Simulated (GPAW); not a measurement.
The system is Re.

```
CELL_PARAMETERS angstrom
2.76080 0.00000 0.00000
-1.38040 2.39092 0.00000
0.00000 0.00000 4.45820
ATOMIC_POSITIONS crystal
Re 0.66667 0.33333 0.75000
Re 0.33333 0.66667 0.25000
```

| Property | Result |
| --- | --- |
| Program | GPAW 26.7.0 |
| Task | relaxation of cell and atoms |
| Functional | SCAN |
| Dispersion | D3(BJ) |
| Potentials or basis | GPAW PAW data sets (gpaw-data 1.2.1) |
| Cutoff | 600 eV |
| Basis | pw |
| k mesh | 8 × 8 × 4 |
| Occupations | fermi-dirac, width 0.05 eV |
| Spin | no spin polarisation |

At the start: pressure -10.9 GPa; volume 14.71 Å³/atom.

Task: Where does the relaxation end?

Result: Over 7 steps the energy falls by 16.1 meV/atom and the volume is 14.30 Å³/atom (-2.8 %); space group P6_3/mmc (No. 194, to 0.05 Å).

Step by step:
| step | energy change (eV) | largest force (eV/Å) | pressure (GPa) | volume (Å³) |
| --- | --- | --- | --- | --- |
| 1 | 0.0000 | 0.0001 | -10.93 | 29.43 |
| 2 | -0.0235 | 0.0001 | -5.41 | 28.99 |
| 3 | -0.0289 | 0.0000 | 3.43 | 28.35 |
| 4 | -0.0297 | 0.0000 | 2.97 | 28.38 |
| 5 | -0.0308 | 0.0000 | 2.10 | 28.44 |
| 6 | -0.0318 | 0.0001 | 0.97 | 28.52 |
| 7 | -0.0323 | 0.0000 | -0.28 | 28.61 |

Final structure:
```cif
data_structure
_symmetry_space_group_name_H-M 'P 1'
_symmetry_Int_Tables_number 1
_cell_length_a 2.7284
_cell_length_b 2.7284
_cell_length_c 4.4377
_cell_angle_alpha 90.000
_cell_angle_beta 90.000
_cell_angle_gamma 120.000
_cell_volume 28.61
loop_
_atom_site_label
_atom_site_type_symbol
_atom_site_fract_x
_atom_site_fract_y
_atom_site_fract_z
_atom_site_occupancy
Re1 Re 0.66667 0.33333 0.75000 1
Re2 Re 0.33333 0.66667 0.25000 1
```

Caveat: the real-space grid changes only in steps as the cell moves; the PAW data sets were made with another functional, which shifts forces and pressure a little; pairwise dispersion overbinds metals, which lowers pressure and volume.

The SCAN+D3(BJ) cell relaxation behind this (2 atoms in its input) took 5.2 min of wall time on one thread of Arm Neoverse V2. The host was shared, so the time is rough.
